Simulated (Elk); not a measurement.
BeCo under changes of volume

One of the cells (8.672 Å³/atom); the others are scaled copies at fixed shape and fractional positions:

```
Co Be
1.0
     2.58851    0.00000    0.00000
     0.00000    2.58851    0.00000
     0.00000    0.00000    2.58851
Co Be
1 1
Cartesian
  1.2943 1.2943 1.2943
  0.0000 0.0000 0.0000
```

```yaml
Program: Elk 11.2.3 (patched build)
Functional: PBE
Potentials_or_basis: APW+lo converged
rgkmax: 10
k_mesh: 10 × 10 × 10
Occupations: fermi-dirac, width 0.05 eV
Spin: collinear spin, ferromagnetic start
Seed_fields_in_the_spheres: "[2.0, 0.0] a.u."
```

| volume (Å³/atom) | energy over the lowest point (meV/atom) | moment (μB per cell) |
| --- | --- | --- |
| 8.318 | 11.92 | 0.33 |
| 8.495 | 3.55 | 0.36 |
| 8.672 | 0.00 | 0.39 |
| 9.026 | ? | ? |
| 9.203 | 14.94 | 0.47 |

Q: What does the run at 9.026 Å³/atom give?

A: Energy over the lowest point 6.18 meV/atom; moment 0.44 μB per cell.

Worked out: A Birch-Murnaghan fit of order 2 (a polynomial in V^(-2/3)) to the other rows has its minimum at 8.72 Å³/atom with B0 = V·E''(V) = 195 GPa. It gives 6.17 meV/atom at 9.026 Å³/atom, against the run's 6.18. A straight line through the other rows of the moment, of slope 0.157 μB per Å³/atom, gives 0.44 μB, against the run's 0.44.

Energies are extrapolated to zero smearing.

Caveats: no other magnetic states were tried; some core charge leaks from the spheres; the moments came out against the seed fields (some runs); their overall sign has no meaning (some runs).

Run times: 5 timed runs behind this (PBE equation of state; inputs of 2 atoms) needed 4 to 5.6 min of wall time each (median 4.6 min), on 4 threads of AMD EPYC 7571. Launch command: `OMP_NUM_THREADS=4 elk`. The hosts were shared, so the times are rough.
